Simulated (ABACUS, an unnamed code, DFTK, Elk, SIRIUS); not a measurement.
# Equation of state of Ca under PBE

It takes space group Fm-3m (No. 225, cubic). The conventional cell has a = 5.588 Å, b = 5.588 Å, c = 5.588 Å, α = 90.00°, β = 90.00°, γ = 90.00°. Ca (site symmetry m-3m) is surrounded by 12 Ca at 3.95 Å.

The cell was scaled at fixed shape and fractions and run with SIRIUS, PseudoDojo 0.4.1 PBE standard (scalar relativistic), cutoff 937 eV; PBE, k mesh 8 × 8 × 8 on the cell of 1 atom, fermi-dirac occupations of 0.05 eV, no spin polarisation, no spin-orbit coupling. Energies are those that the program minimises, any entropy of the smearing included. For a metal such a mesh isn't converged to the digits shown.

| V (Å³/atom) | energy over the lowest row (meV/atom) |
| --- | --- |
| 41.0138 | 1.631 |
| 41.8865 | 0.000 |
| 42.7591 | 0.370 |
| 43.6317 | 2.570 |
| 44.5044 | ? |
| 45.3770 | 11.847 |
| 46.2496 | 18.645 |

Question: Fit the third-order Birch-Murnaghan form, give V0, B0 and B′, and predict the energy left open.

Answer: With y = (V0/V)^(2/3), E = E0 + (9 V0 B0/16) [(y - 1)³ B′ + (y - 1)² (6 - 4y)]. Least squares through the rows shown give V0 = 42.1519 Å³/atom, E0 = -0.092 meV, B0 = 17.27 GPa (1 eV/Å³ = 160.218 GPa) and B′ = 3.36, with a largest miss of 0.002 meV. At V = 44.5044 the form with these constants gives 6.444 meV; the run gave 6.442 meV an atom. Other set-ups at this level, from all their volumes (Å³/atom, GPa): ABACUS, PseudoDojo NC SR 0.4.1 PBE standard, plane waves: V0 42.151, B0 17.26; the unnamed code, unnamed-code PAW (earlier soft set): V0 42.163, B0 17.26; DFTK, PseudoDojo SR PBE 0.4.1 standard (PBE): V0 42.144, B0 17.27; Elk, all-electron APW+lo, large basis: V0 42.167, B0 17.24.

Wall-clock: PBE equation of state in the unnamed code, 5.2 s on one thread. Time covers all that its run computed. The hosts were shared, and the unnamed code was a development build.
